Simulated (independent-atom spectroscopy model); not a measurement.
Microprobe k-ratios of RbNiBr₃

Material: RbNiBr₃, density 4.49 g/cm³ (from a cell in the Crystallography Open Database). Simulated microprobe data: single-scattering Monte Carlo (8000 tracks, Dirac elastic cross sections, Joy-Luo stopping), k-ratios against notional pure-element standards, absorption on the way out, no fluorescence or Coster-Kronig feeding. H to Be give no line.

Beam 25 keV at normal incidence, take-off angle 40°.

```
 line  mass share (%)  k-ratio  k / mass fraction  escaping fraction  mean depth (nm)
Rb Lα            22.3   0.0820               0.37               0.22              950
Ni Kα            15.3    0.162               1.06               0.95              770
Br Lα            62.4    0.478               0.77               0.42              960
```

Run: 0.81 s of CPU time on 1 thread of Intel(R) Xeon(R) Processor @ 2.60GHz (shared host), peak memory 0.87 GiB. The time includes the standards where they had not yet been cached.
